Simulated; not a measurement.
# TiPd (Pm-3m): reference runs

How does TiPd come out in PBEsol? The cell is run as given and disturbed.

Everything below comes from runs of the program. Logs are shortened: lines on timing, memory, paths and dates and some standing lists are left out, and cuts for length are marked.

## 1. The structure

Symmetry: Pm-3m, No. 221, cubic system. The conventional cell has a = 3.180 Å, b = 3.180 Å, c = 3.180 Å, α = 90.00°, β = 90.00°, γ = 90.00°. Pd (site symmetry m-3m) is surrounded by 8 Ti at 2.75 Å. Ti (site symmetry m-3m) has 8 Pd at 2.75 Å as nearest neighbours.

## 2. Single point, PBEsol

Contents of input.yaml:

```yaml
crystal:
  lattice:
    - [3.18, 0.0, 0.0]
    - [0.0, 3.18, 0.0]
    - [0.0, 0.0, 3.18]
  atoms:
    - { symbol: Pd, position: [0.0, 0.0, 0.0] }
    - { symbol: Ti, position: [0.5, 0.5, 0.5] }
kpoints:
  mp_grid: { grid: [8, 8, 8] }
scf:
  occupations: { method: fermi_dirac, width: 0.05 }
hamiltonian:
  xc: pbesol
  pseudopotentials: { kind: all_electron, lapw: { basis_error: 0.001 } }
output:
  forces: true
  stress: true
  eigenvalues: true
  populations: true
```

Potentials or basis: all-electron LAPW, scalar-relativistic.

Run with:

```bash
$ dft run input.yaml --threads 1 --pin off --max-ram 3072MiB --backend cpu --events-out ev --progress --plain --runs-dir out
```

Log:

```text
Warning: RAYON_NUM_THREADS=1 ignored (pool sized by the plan → 1); use --threads N
Pd: projections on atomic orbitals take those of the free atom 1s2 2s2 2p6 3s2 3p6 3d10 4s2 4p6 4d10, of charge +0.00 (hamiltonian.pseudopotentials.projection_atoms)
Ti: projections on atomic orbitals take those of the free atom 1s2 2s2 2p6 3s2 3p6 3d2 4s2, of charge +0.00 (hamiltonian.pseudopotentials.projection_atoms)
LAPW: plane waves up to 8.149 Å⁻¹, error target 1.0e-3 eV per atom; small_component_spin mean_spin; Ti in spheres of 1.346 Å, 12 of its electrons in bands, Dirac shells []; Pd in spheres of 1.408 Å, 28 of its electrons in bands, Dirac shells [] (how accurate: hamiltonian.pseudopotentials.lapw.basis_error, Limitations)
Engine: dft, aarch64-unknown-linux-gnu
Pseudopotentials: kind: all_electron
Pseudopotential: Pd, LAPW, valence charge 28, lapw/all_electron/scalar/gaussian/Pd, Koelling and Harmon's equation, gaussian nucleus
Pseudopotential: Ti, LAPW, valence charge 12, lapw/all_electron/scalar/gaussian/Ti, Koelling and Harmon's equation, gaussian nucleus
Functional definition: PBEsol
  exchange = pbesol_x
  correlation = pbesol_c
Crystal: 2 atoms, lattice volume = 32.157 Å³
Basis set: ecut = 253.02661004042147 eV, 305 PW (Γ), exchange–correlation at level 2
Bands: 24, of which v1, the nominal top of the filled ones, is band 20 counted from 1 (19 counted from 0)
Symmetry: 48 space group operations
Space group: Pm-3m (ITA 221), of the structure as read, at distance tolerance 3.2e-5 Å
k-points: 35 of 512
Non-local potential: Pd, projectors of the file, none
Non-local potential: Ti, projectors of the file, none
Initial density: superposition of atomic densities (chi_scale 0.1, normalization cell, long waves kept (reshape's long-wave potential 0.00 eV rms))
Initial wavefunctions: plane waves of lowest kinetic energy (no species holds an atomic orbital)
Functional: x = pbesol(κ = 0.804, μ = 0.12345679012345678), c = pbesol(β = 0.046)
iter 1 solved again at ethr=4.94e-2 eV; its pass at ethr=1.00e-1 eV (dr2=1.98e1 eV) is discarded
SCF iter   1: F=—  HF=-160454.135460 eV  |F-HF|=—  |Δ(HF+E_count)|=         —  Δρ=1.84e-1  dr2=1.98e1  ethr=4.94e-2  ⟨swp⟩=2.0  Hψ=5466  notcnv=0
preconditioner: auto → Kerker (q_TF=auto, 2.829 Å⁻¹)  [metal: Δε(μ)=0.031 eV  Ē_g=3.829 eV  σ=0.050 eV  W_gap=0.15  n_scr=18 (ndim 8)  ℏωp=24.5 eV  f_vac=0.000  D(μ)=5.65/eV (n_scr^D=92)]
SCF iter   2: F=—  HF=-160472.526110 eV  |F-HF|=—  |Δ(HF+E_count)|=    1.84e1  Δρ=1.55e-1  dr2=1.38e1  ethr=4.94e-2  ⟨swp⟩=3.0  Hψ=2564  notcnv=0
preconditioner: auto → Resta (q_TF=auto, 2.829 Å⁻¹)  ε∞=3.6  [insulator: Δε(μ)=0.260 eV  Ē_g=18.015 eV  σ=0.050 eV  W_gap=0.86  n_scr=18 (ndim 8)  ℏωp=29.3 eV  f_vac=0.000  D(μ)=0.37/eV (n_scr^D=0)  ε∞_Penn≈3.6]
SCF iter   3: F=—  HF=-160454.011874 eV  |F-HF|=—  |Δ(HF+E_count)|=    1.85e1  Δρ=9.83e-2  dr2=5.72e0  ethr=3.44e-2  ⟨swp⟩=2.1  Hψ=2491  notcnv=0
iter 4 solved again at ethr=1.14e-4 eV; its pass at ethr=1.43e-2 eV (dr2=4.56e-2 eV) is discarded
SCF iter   4: F=—  HF=-160449.162234 eV  |F-HF|=—  |Δ(HF+E_count)|=    4.85e0  Δρ=9.75e-3  dr2=4.56e-2  ethr=1.14e-4  ⟨swp⟩=2.2  Hψ=4365  notcnv=0
SCF iter   5: F=—  HF=-160449.005026 eV  |F-HF|=—  |Δ(HF+E_count)|=         —  Δρ=4.73e-3  dr2=7.05e-3  ethr=1.14e-4  ⟨swp⟩=2.9  Hψ=2723  notcnv=0
the basis was enlarged: its passes take 61.5 KiB over the memory plan, 1 of 1 planned eigensolver slots
SCF iter   6: F=—  HF=-160449.001786 eV  |F-HF|=—  |Δ(HF+E_count)|=   3.24e-3  Δρ=1.40e-3  dr2=1.02e-3  ethr=1.76e-5  ⟨swp⟩=2.1  Hψ=2555  notcnv=0
SCF iter   7: F=—  HF=-160449.001498 eV  |F-HF|=—  |Δ(HF+E_count)|=   2.89e-4  Δρ=1.06e-3  dr2=6.43e-4  ethr=2.55e-6  ⟨swp⟩=2.0  Hψ=2553  notcnv=0
SCF iter   8: F=—  HF=-160449.001328 eV  |F-HF|=—  |Δ(HF+E_count)|=   1.69e-4  Δρ=6.81e-5  dr2=2.57e-6  ethr=1.61e-6  ⟨swp⟩=2.0  Hψ=2555  notcnv=0
SCF iter   9: F=—  HF=-160449.001334 eV  |F-HF|=—  |Δ(HF+E_count)|=   5.91e-6  Δρ=1.79e-4  dr2=2.01e-5  ethr=6.41e-9  ⟨swp⟩=2.9  Hψ=2595  notcnv=0
SCF iter  10: F=—  HF=-160449.001329 eV  |F-HF|=—  |Δ(HF+E_count)|=   5.33e-6  Δρ=8.03e-5  dr2=4.10e-6  ethr=6.41e-9  ⟨swp⟩=2.1  Hψ=2556  notcnv=0
SCF iter  11: F=-160449.001328 eV  HF=-160449.001328 eV  |F-HF|=3.54e-8  |Δ(HF+E_count)|=   1.32e-6  Δρ=4.92e-6  dr2=1.55e-8  ethr=6.41e-9  ⟨swp⟩=2.0  Hψ=2554  notcnv=0
SCF 1 converged in 11 iterations: F = -160449.001328 eV  dr2 = 1.55e-8
SCF converged after 11 iterations
Free energy (F): -160449.001328 eV
Harris-Foulkes:  -160449.001328 eV  (|F-HF|=3.54e-8)
Internal energy: -160448.972285 eV  (E = F + TS)
E sigma→0 (E₀):  -160448.986806 eV
Entropy (-TS):   -0.029043 eV (-14.522 meV/atom)
Fermi energy:    17.756181 eV
--- Per-component energies (eV) ---
  E_band       = -3379.239545
  E_kinetic    = 166641.780544
  E_xc         = -4976.182008
  E_electrostatic = -322114.570820  (all electrons and nuclei)
  E_smearing   = -0.029043  (= −TS)
  E_closure    = 0.000000  (closes the sum)
  E_atoms      = -160436.402818  (free atoms, spherical and without spin; not in F)
  Σ components = -160449.001328   (vs F -160449.001328, Δ=0.00e0)
  Basis errors (estimates in eV, not in F): energy 2.0e-4 per atom: plane waves 1.7e-4 (8.8e-5 summed), levels above the bands 2.0e-22, relativity 1.4e-8, radial functions 3.4e-5, core shells 2.1e-7; eigenvalues (radial functions only) 1.9e-6; not estimated: angular momenta, meshes, grids; target (lapw.basis_error) 1.0e-3; muffin-tin radii Ti 1.346 Å, Pd 1.408 Å
--- Forces (eV/Å), atoms counted from 1 ---
  atom   1  Pd    -0.00000000     0.00000000    -0.00000000
  atom   2  Ti    -0.00000000     0.00000000    -0.00000000
  max |Σ_I F_I| component: 4.34e-30 eV/Å
--- Stress (GPa, compression-positive) ---
       -6.872202      -0.000000       0.000000
       -0.000000      -6.872202       0.000000
        0.000000       0.000000      -6.872202
  P = ⅓ Tr σ = -6.8722 GPa (-68.722 kbar)
--- Band table (eV; the first three rows and the last of 35) ---
  k-point 0: bands = ["-307.6459", "-307.6459", "-307.6459", "-307.6337", "-307.6337", "-67.2220", "-39.5096", "-32.9420", "-32.9420", "-32.9420", "-15.7684", "-15.7684", "-15.7684", "10.4612", "12.6962", "12.6962", "14.7923", "14.7923", "14.7923", "18.2343", "18.2343", "19.9052", "19.9052", "19.9052"]
  k-point 1: bands = ["-307.6459", "-307.6459", "-307.6459", "-307.6337", "-307.6337", "-67.2217", "-39.5079", "-32.9477", "-32.9414", "-32.9414", "-15.7925", "-15.7672", "-15.7672", "10.7409", "12.7997", "12.8560", "14.7450", "14.7450", "14.8439", "18.0698", "18.2893", "19.5537", "19.5537", "19.8222"]
  k-point 2: bands = ["-307.6459", "-307.6459", "-307.6459", "-307.6337", "-307.6337", "-67.2208", "-39.5039", "-32.9614", "-32.9399", "-32.9399", "-15.8503", "-15.7645", "-15.7645", "11.5134", "13.0781", "13.2773", "14.6351", "14.6351", "14.9754", "17.6440", "18.3213", "18.8800", "18.8800", "19.6153"]
  k-point 34: bands = ["-307.6459", "-307.6459", "-307.6459", "-307.6337", "-307.6337", "-67.2151", "-39.4685", "-32.9770", "-32.9770", "-32.9770", "-15.8967", "-15.8967", "-15.8967", "13.4434", "13.4434", "13.4434", "15.9195", "15.9195", "16.1028", "16.1028", "16.1028", "20.0982", "20.0982", "24.4947"]
--- Löwdin populations: 2 sites ---
  site symbol       q [e]
     0     Pd     45.2198
     1     Ti     22.2017
  spilling = 0.008507 (of n_electrons = 68.000000)
```

Run time: 18 s. Hardware: 1 thread of Arm Neoverse N1, shared host; peak memory 0.31 GiB.

Results:

| Quantity | Value |
| --- | --- |
| Free energy | -160449.0013 eV |
| Pressure | -6.9 GPa |
| Band gap on the k mesh | none (metal or under the smearing width) |

## 3. Single point, PBEsol (atoms moved at random, drawn with an rms of 0.05 Å)

input.yaml, as its differences from that of step 2:

```diff
@@ -6,4 +6,4 @@
   atoms:
-    - { symbol: Pd, position: [0.0, 0.0, 0.0] }
-    - { symbol: Ti, position: [0.5, 0.5, 0.5] }
+    - { symbol: Pd, position: [-0.01247, 0.003469, 0.002285] }
+    - { symbol: Ti, position: [0.511277, 0.499844, 0.500919] }
 kpoints:
```

Potentials or basis: all-electron LAPW, scalar-relativistic.

Run with:

```bash
$ dft run input.yaml --threads 1 --pin off --max-ram 3072MiB --backend cpu --events-out ev --progress --plain --runs-dir out
```

Log:

```text
Warning: RAYON_NUM_THREADS=1 ignored (pool sized by the plan → 1); use --threads N
Pd: projections on atomic orbitals take those of the free atom 1s2 2s2 2p6 3s2 3p6 3d10 4s2 4p6 4d10, of charge +0.00 (hamiltonian.pseudopotentials.projection_atoms)
Ti: projections on atomic orbitals take those of the free atom 1s2 2s2 2p6 3s2 3p6 3d2 4s2, of charge +0.00 (hamiltonian.pseudopotentials.projection_atoms)
LAPW: plane waves up to 8.308 Å⁻¹, error target 1.0e-3 eV per atom; small_component_spin mean_spin; Ti in spheres of 1.317 Å, 12 of its electrons in bands, Dirac shells []; Pd in spheres of 1.384 Å, 28 of its electrons in bands, Dirac shells [] (how accurate: hamiltonian.pseudopotentials.lapw.basis_error, Limitations)
[... 7 set-up lines as earlier in the session ...]
Crystal: 2 atoms, lattice volume = 32.157 Å³
Basis set: ecut = 263.00365225575223 eV, 305 PW (Γ), exchange–correlation at level 2
Bands: 24, of which v1, the nominal top of the filled ones, is band 20 counted from 1 (19 counted from 0)
Symmetry: 1 space group operations
Space group: P1 (ITA 1), of the structure as read, at distance tolerance 3.2e-5 Å
k-points: 260 of 512 (time reversal used)
[... 5 set-up lines as earlier in the session ...]
iter 1 solved again at ethr=5.26e-2 eV; its pass at ethr=1.00e-1 eV (dr2=2.11e1 eV) is discarded
SCF iter   1: F=—  HF=-160454.132127 eV  |F-HF|=—  |Δ(HF+E_count)|=         —  Δρ=1.90e-1  dr2=2.11e1  ethr=5.26e-2  ⟨swp⟩=2.0  Hψ=40661  notcnv=0
preconditioner: auto → Kerker (q_TF=auto, 2.829 Å⁻¹)  [metal: Δε(μ)=0.002 eV  Ē_g=3.824 eV  σ=0.050 eV  W_gap=0.01  n_scr=18 (ndim 8)  ℏωp=24.5 eV  f_vac=0.000  D(μ)=5.55/eV (n_scr^D=92)]
SCF iter   2: F=—  HF=-160471.514724 eV  |F-HF|=—  |Δ(HF+E_count)|=    1.74e1  Δρ=1.56e-1  dr2=1.42e1  ethr=5.26e-2  ⟨swp⟩=3.0  Hψ=18993  notcnv=0
preconditioner: auto → Resta (q_TF=auto, 2.829 Å⁻¹)  ε∞=3.7  [insulator: Δε(μ)=0.262 eV  Ē_g=17.899 eV  σ=0.050 eV  W_gap=0.86  n_scr=18 (ndim 8)  ℏωp=29.3 eV  f_vac=0.000  D(μ)=0.35/eV (n_scr^D=0)  ε∞_Penn≈3.7]
SCF iter   3: F=—  HF=-160453.652961 eV  |F-HF|=—  |Δ(HF+E_count)|=    1.79e1  Δρ=9.80e-2  dr2=5.77e0  ethr=3.56e-2  ⟨swp⟩=2.1  Hψ=18479  notcnv=0
iter 4 solved again at ethr=1.82e-4 eV; its pass at ethr=1.44e-2 eV (dr2=7.26e-2 eV) is discarded
SCF iter   4: F=—  HF=-160449.157271 eV  |F-HF|=—  |Δ(HF+E_count)|=    4.50e0  Δρ=1.18e-2  dr2=7.27e-2  ethr=1.82e-4  ⟨swp⟩=2.1  Hψ=32377  notcnv=0  defer=2
SCF iter   5: F=—  HF=-160448.997568 eV  |F-HF|=—  |Δ(HF+E_count)|=   1.60e-1  Δρ=5.48e-3  dr2=1.09e-2  ethr=1.82e-4  ⟨swp⟩=2.9  Hψ=20119  notcnv=0
SCF iter   6: F=—  HF=-160448.994027 eV  |F-HF|=—  |Δ(HF+E_count)|=   3.54e-3  Δρ=1.82e-3  dr2=1.89e-3  ethr=2.72e-5  ⟨swp⟩=2.0  Hψ=18967  notcnv=0
SCF iter   7: F=—  HF=-160448.993539 eV  |F-HF|=—  |Δ(HF+E_count)|=   4.89e-4  Δρ=1.23e-3  dr2=8.99e-4  ethr=4.72e-6  ⟨swp⟩=2.0  Hψ=18968  notcnv=0
SCF iter   8: F=—  HF=-160448.993311 eV  |F-HF|=—  |Δ(HF+E_count)|=   2.28e-4  Δρ=1.31e-4  dr2=1.11e-5  ethr=2.25e-6  ⟨swp⟩=2.0  Hψ=18966  notcnv=0
SCF iter   9: F=—  HF=-160448.993316 eV  |F-HF|=—  |Δ(HF+E_count)|=   5.32e-6  Δρ=2.02e-4  dr2=2.61e-5  ethr=2.78e-8  ⟨swp⟩=2.0  Hψ=18966  notcnv=0
SCF iter  10: F=—  HF=-160448.993310 eV  |F-HF|=—  |Δ(HF+E_count)|=   6.38e-6  Δρ=8.55e-5  dr2=4.71e-6  ethr=2.78e-8  ⟨swp⟩=2.0  Hψ=18962  notcnv=0
SCF iter  11: F=—  HF=-160448.993309 eV  |F-HF|=—  |Δ(HF+E_count)|=   1.25e-6  Δρ=2.74e-5  dr2=4.63e-7  ethr=1.18e-8  ⟨swp⟩=2.0  Hψ=18963  notcnv=0
SCF iter  12: F=-160448.993308 eV  HF=-160448.993308 eV  |F-HF|=3.54e-8  |Δ(HF+E_count)|=   1.51e-7  Δρ=4.48e-6  dr2=1.16e-8  ethr=1.16e-9  ⟨swp⟩=2.0  Hψ=18962  notcnv=0
SCF 1 converged in 12 iterations: F = -160448.993308 eV  dr2 = 1.16e-8
SCF converged after 12 iterations
Free energy (F): -160448.993308 eV
Harris-Foulkes:  -160448.993308 eV  (|F-HF|=3.54e-8)
Internal energy: -160448.964123 eV  (E = F + TS)
E sigma→0 (E₀):  -160448.978716 eV
Entropy (-TS):   -0.029186 eV (-14.593 meV/atom)
Fermi energy:    17.755037 eV
--- Per-component energies (eV) ---
  E_band       = -3379.338105
  E_kinetic    = 166641.921185
  E_xc         = -4976.214332
  E_electrostatic = -322114.670975  (all electrons and nuclei)
  E_smearing   = -0.029186  (= −TS)
  E_closure    = 0.000000  (closes the sum)
  E_atoms      = -160436.402818  (free atoms, spherical and without spin; not in F)
  Σ components = -160448.993308   (vs F -160448.993308, Δ=0.00e0)
  Basis errors (estimates in eV, not in F): energy 2.3e-4 per atom: plane waves 1.8e-4 (9.4e-5 summed), levels above the bands 1.8e-22, relativity 1.8e-8, radial functions 5.2e-5, core shells 3.8e-7; eigenvalues (radial functions only) 1.6e-6; not estimated: angular momenta, meshes, grids; target (lapw.basis_error) 1.0e-3; muffin-tin radii Ti 1.317 Å, Pd 1.384 Å
--- Forces (eV/Å), atoms counted from 1 ---
  atom   1  Pd     0.20701020    -0.03197775    -0.01205217
  atom   2  Ti    -0.20700784     0.03197733     0.01205210
  max |Σ_I F_I| component: 2.35e-6 eV/Å
--- Stress (GPa, compression-positive) ---
       -6.721561      -0.028679      -0.010806
       -0.028679      -6.581898       0.001630
       -0.010806       0.001630      -6.578845
  P = ⅓ Tr σ = -6.6274 GPa (-66.274 kbar)
--- Band table (eV; the first three rows and the last of 260) ---
  k-point 0: bands = ["-307.6519", "-307.6503", "-307.6502", "-307.6402", "-307.6375", "-67.2279", "-39.5014", "-32.9498", "-32.9497", "-32.9449", "-15.7614", "-15.7613", "-15.7603", "10.4635", "12.6820", "12.7015", "14.7746", "14.7934", "14.7935", "18.2096", "18.2457", "19.8993", "19.8995", "19.9178"]
  k-point 1: bands = ["-307.6519", "-307.6503", "-307.6502", "-307.6402", "-307.6375", "-67.2275", "-39.4997", "-32.9554", "-32.9491", "-32.9443", "-15.7854", "-15.7602", "-15.7591", "10.7433", "12.7968", "12.8481", "14.7273", "14.7451", "14.8430", "18.0505", "18.2924", "19.5657", "19.5675", "19.8208"]
  k-point 2: bands = ["-307.6519", "-307.6503", "-307.6502", "-307.6402", "-307.6375", "-67.2267", "-39.4957", "-32.9691", "-32.9476", "-32.9429", "-15.8433", "-15.7575", "-15.7563", "11.5158", "13.0700", "13.2701", "14.6175", "14.6304", "14.9683", "17.6311", "18.3207", "18.8954", "18.9180", "19.6235"]
  k-point 259: bands = ["-307.6519", "-307.6503", "-307.6502", "-307.6402", "-307.6375", "-67.2209", "-39.4602", "-32.9849", "-32.9848", "-32.9800", "-15.8898", "-15.8897", "-15.8886", "13.4389", "13.4412", "13.4412", "15.9097", "15.9141", "16.1061", "16.1092", "16.1093", "20.1032", "20.1038", "24.4512"]
--- Löwdin populations: 2 sites ---
  site symbol       q [e]
     0     Pd     45.2185
     1     Ti     22.2032
  spilling = 0.008505 (of n_electrons = 68.000000)
```

populations.tsv:

```text
# site	symbol	l	j	q
# orbitals = lowdin
# n_electrons = 68.000000
# spilling = 0.008505
# projection_atom_Pd: 1s2 2s2 2p6 3s2 3p6 3d10 4s2 4p6 4d10
# projection_atom_Ti: 1s2 2s2 2p6 3s2 3p6 3d2 4s2
0	Pd	0_1S	-	2.000000
0	Pd	0_2S	-	1.999988
0	Pd	0_3S	-	1.999805
0	Pd	0_4S	-	1.996805
0	Pd	1_2P	-	5.999999
0	Pd	1_3P	-	5.999960
0	Pd	1_4P	-	5.994271
0	Pd	2_3D	-	9.999993
0	Pd	2_4D	-	9.227644
1	Ti	0_1S	-	1.999990
1	Ti	0_2S	-	1.999454
1	Ti	0_3S	-	1.985594
1	Ti	0_4S	-	1.247077
1	Ti	1_2P	-	5.999992
1	Ti	1_3P	-	5.997613
1	Ti	2_3D	-	2.973461
```

Run time: 3.5 min. Hardware: 1 thread of Arm Neoverse N1, shared host; peak memory 0.68 GiB.

What came out:

```
Free energy            : -160448.9933 eV
Pressure               : -6.6 GPa
Largest force          : 0.210 eV/Å
Band gap on the k mesh : none (metal or under the smearing width)
```

Forces in eV/Å, atoms in the order of the input:
```
Pd   0.207 -0.032 -0.012
Ti  -0.207  0.032  0.012
```
